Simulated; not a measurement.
# Calculated ²³Na NMR of the central transition for Na₃ScF₆

Cell: a computed structure from the Materials Project (it need not be an observed phase).

Space group P2_1/c (No. 14); a = 5.5181, b = 5.7812, c = 9.6395 Å, β = 123.76°.

| site | Wyckoff | site symmetry | x | y | z |
| --- | --- | --- | --- | --- | --- |
| Na1 | 4e | 1 | 0.2786 | 0.4397 | 0.2591 |
| Na5 | 2d | -1 | 0.5000 | 0.5000 | 0.0000 |
| Sc | 2a | -1 | 0.0000 | 0.5000 | 0.5000 |
| F9 | 4e | 1 | 0.2522 | 0.7881 | 0.5802 |
| F13 | 4e | 1 | 0.6444 | 0.6795 | 0.4445 |
| F17 | 4e | 1 | 0.8960 | 0.9310 | 0.7666 |

One atom of each set is listed.

Method: Kohn–Sham DFT, r2SCAN, plane waves and PAW, scalar-relativistic, 500 eV cutoff, Γ-centred 5×4×3 k-points, Fermi–Dirac smearing 0.02 eV.

²³Na has I = 3/2 and Q = 104.0 mb (Pyykkö 2018); at 16.4 T its Larmor frequency is ν₀ = 184.8 MHz. Only the quadrupole interaction is simulated: positions count from each site's isotropic chemical shift, and J coupling is left out, as are shift anisotropy and dipolar coupling, which fast spinning averages.

**Question.** What does the ²³Na spectrum (fast magic-angle spinning) show for each site?

**Answer.** 

| site | first shell | C_Q (MHz) | η | P_Q (MHz) | δ_QIS (ppm) | breadth (kHz) |
| --- | --- | --- | --- | --- | --- | --- |
| Na1 | 7 F at 2.28–2.73 Å; also 1 F at 3.07 Å | -2.24 | 0.67 | 2.40 | -4.21 | 1.79 |
| Na5 | 6 F at 2.20–2.30 Å | -1.70 | 0.67 | 1.82 | -2.43 | 1.03 |

δ_QIS = −(ν_Q²/30ν₀²)[I(I+1) − 3/4](1 + η²/3) × 10⁶ ppm with ν_Q = 3|C_Q|/[2I(2I−1)]; it falls as 1/B₀² in ppm, and the breadth as 1/B₀ in kHz.

The run took 2.3 min of wall time (2.4 min of CPU time) and 1.4 GiB at its peak, on 1 thread of Arm Neoverse V1 (aarch64; 8 cores open to the job, memory cap 2.5 GiB, no GPU), a shared host with a load of 0.5 a core.
